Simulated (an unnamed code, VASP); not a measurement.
**Ni: VASP beside the unnamed code**

```
CELL_PARAMETERS angstrom
0.00000 1.77165 1.77165
1.77165 0.00000 1.77165
1.77165 1.77165 0.00000
ATOMIC_POSITIONS crystal
Ni 0.00000 0.00000 0.00000
```

Alike in both runs: task single point; functional PBE; k mesh 14 × 14 × 14; occupations tetrahedron; no spin polarisation.

|  | VASP | unnamed code |
| --- | --- | --- |
| version | VASP 6.6.1 | unnamed code |
| potentials or method | VASP PAW PBE potentials, release 64 (Ni) | PAW, plane waves, scalar-relativistic |
| plane-wave cutoff (eV) | 520 | 420 |
| valence electrons in the cell | 10 | 18 |

The unnamed code gave:

| Quantity | Value |
| --- | --- |
| pressure (GPa) | -5.4 |

Which values does VASP return?

Pressure (GPa): -5.3.

The two sets of potentials don't hold the same shells in valence. The unnamed code warned: «band_table_not_solved_further».

Caveats: the run has no spin polarisation; tetrahedron occupations give inexact forces and stress in metals. Spin polarisation is off, so any magnetic state and its effect on volume and gap are missing.

Cost of the runs:

- unnamed code: 0.76 s of wall time on 2 threads of an Arm Neoverse V1, started by `dft run input.yaml --threads 2 --pin off --max-ram 5120MiB --backend cpu --events-out ev --progress --plain --runs-dir out`.

Each run was timed once on a host shared with other jobs, which can slow it. A time includes anything else that the run computed. The unnamed code was a development build.
